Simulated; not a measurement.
**BCl₃: field gradients at two levels of theory**

Cell: an entry of the Crystallography Open Database (COD).

Space group P6_3/m (No. 176); a = 6.0800, c = 6.5500 Å, γ = 120.00°.

```csv
site,Wyckoff,site symmetry,x,y,z
B,2c,-6..,0.3333,0.6667,0.2500
Cl,6h,m..,0.0455,0.3763,0.2500
```

One atom of each set is listed.

First run. All values are calculated (DFT, PBE, plane waves and PAW, scalar-relativistic, 420 eV cutoff, Γ-centred 6×6×5 k-points, Fermi–Dirac smearing 0.01 eV), not measured.

```csv
site,V_zz (10²¹ V/m²),η
B,2.24,0.00
Cl,21.7,0.55
```

Second run. The same atoms and settings, except that the functional is r2SCAN and the cutoff is 500 eV.

Q: Given the first result, estimate the second.

A: 

```
site  V_zz     η  change of V_zz
   B  2.39  0.00           +0.15
  Cl  21.6  0.54           -0.17
```

The largest change of V_zz is on Cl, from 21.7 to 21.6. In per cent, |V_zz| changes by +6 on B, -1 on Cl (all sites that start above 0.5).

For the first run: The largest force is 0.4 eV/Å, so the atoms aren't at the calculated equilibrium and relaxing them would move these values.
For the second run: The largest force is 0.5 eV/Å, so the atoms aren't at the calculated equilibrium and relaxing them would move these values.

Of two timed runs behind this (inputs of 8 atoms), the shorter needed 24 s of wall time and the longer 50 s, on one thread of Arm Neoverse N1. Launch command: `dft run input.yaml --threads 1 --pin off --max-ram 3072MiB --backend cpu --events-out ev --progress --plain --runs-dir out`. The hosts were shared, and the program was a development build.
